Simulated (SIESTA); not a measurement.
## TaO2 under changes of volume

One of the cells (12.258 Å³/atom); the others are scaled copies at fixed shape and fractional positions:

```
Ta O
1.0
     5.04031    0.00000    0.00000
     0.00000    5.04031    0.00000
     0.00000    0.00000    2.89515
Ta O
2 4
Direct
  0.50000 0.50000 0.00000
  0.00000 0.00000 0.50000
  0.78528 0.78528 0.00000
  0.21472 0.21472 0.00000
  0.28528 0.71472 0.50000
  0.71472 0.28528 0.50000
```

The cell comes from a database or a generator and needn't be the stable form of this composition.

| Quantity | Value |
| --- | --- |
| Program | SIESTA 5.4.2 |
| Functional | PBEsol |
| Potentials or basis | PseudoDojo 0.4 standard (PBEsol files) |
| Basis | DZP (energy shift 0.003 Ry; two zetas on semicore shells) |
| Grid cutoff | 800 Ry |
| Energy shift | 0.003 Ry |
| k mesh | 6 × 6 × 9 |
| Occupations | fermi-dirac, width 0.05 eV |
| Spin | no spin polarisation |

| volume (Å³/atom) | energy over the lowest point (meV/atom) | pressure (GPa) | largest force (eV/Å) |
| --- | --- | --- | --- |
| 11.297 | ? | ? | ? |
| 11.537 | 5.27 | 6.5 | 0.303 |
| 11.778 | 0.00 | 0.7 | 0.341 |
| 12.258 | 13.59 | -9.3 | 0.417 |
| 12.499 | 30.77 | -13.5 | 0.446 |
| 12.739 | 53.90 | -17.2 | 0.477 |

Question: What does the run at 11.297 Å³/atom give?

Answer: Energy over the lowest point 19.69 meV/atom; pressure 13.0 GPa; largest force 0.258 eV/Å.

Worked out: A Birch-Murnaghan fit of order 3 (a polynomial in V^(-2/3)) to the other rows has its minimum at 11.80 Å³/atom with B0 = V·E''(V) = 269 GPa and B' = 4.5 at fixed shape and positions, which overstates the stiffness. It gives 19.79 meV/atom at 11.297 Å³/atom, against the run's 19.69, and -dE/dV = 13.0 GPa, against 13.0.

Energies are extrapolated to zero smearing.

Caveats: short orbitals over semicore shells can move pressures by several GPa; the basis of atomic orbitals isn't converged, which shifts pressures, moduli and gaps.

Time and hardware: 6 timed runs behind this (PBEsol single point; inputs of 6 atoms) took 79 to 95 s of wall time each (median 91 s), on one thread of Arm Neoverse V2. Launch command of the longest: `siesta < TaO2.fdf > TaO2.out 2>&1`. The hosts were shared, so the times are rough.
